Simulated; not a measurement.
## Band structure of NbB

```yaml
crystal:
  lattice:
    - [1.64900, -4.36200, 0.00000]
    - [1.64900, 4.36200, 0.00000]
    - [0.00000, 0.00000, 3.16600]
  atoms:
    - { symbol: Nb, position: [0.85400, 0.14600, 0.75000] }
    - { symbol: Nb, position: [0.14600, 0.85400, 0.25000] }
    - { symbol: B, position: [0.55600, 0.44400, 0.75000] }
    - { symbol: B, position: [0.44400, 0.55600, 0.25000] }
```

Atoms are numbered in the order listed.

The cell is COD entry 1511254, as deposited and not checked against the literature; nothing was relaxed.

Computed with DFT, PBE, all-electron LAPW, scalar-relativistic.

Sampling and basis: a Γ-centred 13×13×13 k mesh, Fermi–Dirac smearing of 0.03 eV, basis error target 1 meV/atom, no spin polarisation.

Points in fractions of the reciprocal vectors of this cell: Γ (0, 0, 0), Y (-0.5, 0.5, 0), C0 (-0.286, 0.714, 0), Σ0 (0.286, 0.286, 0), Z (0, 0, 0.5), A0 (0.286, 0.286, 0.5), E0 (-0.286, 0.714, 0.5), T (-0.5, 0.5, 0.5). The path joins them by straight lines in the order Γ–Y–C0–Σ0–Γ–Z–A0–E0–T; legs that retrace an earlier one aren't tabulated. Energies are in eV from the Fermi level.

Problem. Is there a gap?

Solution. none: bands cross the Fermi level, a metal.

Problem. List the levels between -20 and 4.5 eV at the symmetry points.

Solution. 
Γ: -11.60, -6.79, -3.60, -3.25, -3.03, -2.87, -0.88, 0.16, 0.68, 1.37, 2.49, 2.53, 3.40
Y: -10.76, -7.21, -3.58, -3.36, -3.28, -3.25, -1.81, 0.83, 1.32, 2.18, 2.54, 3.13, 3.29, 4.15
C0: -10.18, -5.69, -4.65, -4.14, -3.52, -2.12, -0.98, -0.57, 0.01, 0.85, 2.50, 3.37, 3.57, 4.40
Σ0: -10.18, -5.69, -4.65, -4.14, -3.52, -2.12, -0.98, -0.57, 0.01, 0.85, 2.50, 3.37, 3.57, 4.40
Z: -8.63 (×2), -4.05 (×2), -3.44 (×2), -1.73 (×2), 3.27 (×2), 3.58 (×2), 4.23 (×2)
A0: -8.41 (×2), -4.78 (×2), -3.25 (×2), -1.02 (×2), 2.73 (×2), 3.77 (×2)
E0: -8.41 (×2), -4.78 (×2), -3.25 (×2), -1.02 (×2), 2.73 (×2), 3.77 (×2)
T: -8.57 (×2), -3.75 (×2), -2.29 (×2), -1.39 (×2), 0.16 (×2), 1.06 (×2), 3.85 (×2)

The run behind this (4 atoms in its input) needed 99 s on one thread (processor not recorded). The program was a development build.
